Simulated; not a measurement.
Runs of the program on PdAu3. Symmetry: I4/mmm, No. 139, tetragonal system. The conventional cell has a = 4.105 Å, b = 4.105 Å, c = 8.005 Å, α = 90.00°, β = 90.00°, γ = 90.00°. Au (site symmetry 4/mmm) is surrounded by 8 Au at 2.87 Å and 4 Pd at 2.90 Å. Au (site symmetry -4m2) is surrounded by 8 Au at 2.87 to 2.90 Å and 4 Pd at 2.87 Å. Pd (site symmetry 4/mmm) has 12 Au at 2.87 to 2.90 Å as nearest neighbours. The cell comes from a database or a generator and needn't be the stable form of this composition.

| task | level | cutoff (eV) | basis error allowed | pressure (GPa) |
| --- | --- | --- | --- | --- |
| single point | PBEsol | 252 | 0.001 eV/atom | -5.4 |
| band structure | PBEsol | 234 | 0.002 eV/atom | -5.4 |
| band structure | LDA | 233 | 0.002 eV/atom | -10.1 |
| band structure | r2SCAN | 234 | 0.002 eV/atom | (a) |

Alike in all rows: potentials or basis all-electron LAPW, scalar-relativistic; no spin polarisation; cell as given; k mesh 9 × 9 × 9; smearing fermi-dirac 0.05 eV.

**Question.** Fill in the values left out.

**Answer.** (a) -0.4.

Not every run made on this cell is shown here.

Wall-clock times with 4 atoms in the input: PBEsol single point, 76 s; PBEsol band structure, 2.3 min; r2SCAN band structure, 2.6 min; LDA band structure, 2.7 min. They ran on 2 threads of Arm Neoverse V2 or Intel Xeon at 2.5 GHz (Skylake/Cascade Lake). This isn't a like-for-like benchmark. The hosts were shared, and the program was a development build.
